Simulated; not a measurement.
**Ba$_{2}$ZnN$_{2}$: symmetry broken, then relaxed**

These are results of an electronic-structure code, DFT PBE, scalar-relativistic, plane waves, PAW, not measurements. The runs took a 420 eV cutoff, a Γ-centred 8×8×8 mesh and Gaussian smearing (0.05 eV). No spin polarisation. Energies are free energies at this smearing, counted from the undisturbed cell; pressure is positive in compression.

Reference structure (relaxed at this level; it needn't be the usual structure):

```yaml
crystal:
  lattice:
    - [-2.09975, 2.09975, 6.47853]
    - [2.09975, -2.09975, 6.47853]
    - [2.09975, 2.09975, -6.47853]
  atoms:
    - { symbol: Ba, position: [0.34389, 0.34389, 0.00000] }
    - { symbol: Ba, position: [0.65611, 0.65611, 0.00000] }
    - { symbol: Zn, position: [0.00000, 0.00000, 0.00000] }
    - { symbol: N, position: [0.14189, 0.14189, 0.00000] }
    - { symbol: N, position: [0.85811, 0.85811, 0.00000] }
```

The atoms are displaced (Å, in the unstrained cell):

```
atom ux uy uz
 Ba1  -0.071  -0.193  -0.035
 Ba2  -0.002   0.266  -0.084
 Zn3   0.229   0.082  -0.090
  N4  -0.075  -0.238   0.001
  N5  -0.081   0.083   0.207
```

Cell and atoms are then relaxed.

Question: Does the relaxation return to the undisturbed structure?

Answer: Yes (up to a choice of domain or origin): same space group and volume, and an energy 0.0 meV/atom from it. The disturbance itself cost 285.8 meV/atom. The final space group reads I4/mmm (tolerance 0.05 Å) and the volume changes by -0.10 %.

Final structure:

```
Ba Zn N
1.0
    -2.09719    2.09811    6.48360
     2.09832   -2.09770    6.48384
     2.09716    2.09767   -6.48347
Ba Zn N
2 1 2
Direct
  0.34395 0.34393 0.99998
  0.65604 0.65606 0.00000
  0.00000 0.00000 0.00000
  0.14176 0.14164 0.99983
  0.85825 0.85837 0.00018
```

The relaxation, step by step (energy from the first step; small jumps at an unchanged geometry come where the plane waves are selected anew for the new cell):

| step | ΔE (meV/atom) | largest force component (eV/Å) | pressure (GPa) |
| --- | --- | --- | --- |
| 1 | 0.0 | 9.360 | 6.10 |
| 2 | -197.2 | 4.588 | 1.41 |
| 3 | -267.6 | 0.564 | -0.69 |
| 4 | -285.1 | 0.021 | 0.86 |
| 5 | -285.8 | 0.026 | 0.13 |
| 6 | -285.8 | 0.008 | 0.04 |
| 7 | -285.8 | 0.007 | 0.03 |

Cost: 3 runs of about 4.3 core-minutes in all, on AMD EPYC 9R45 (Zen 5) (shared hosts).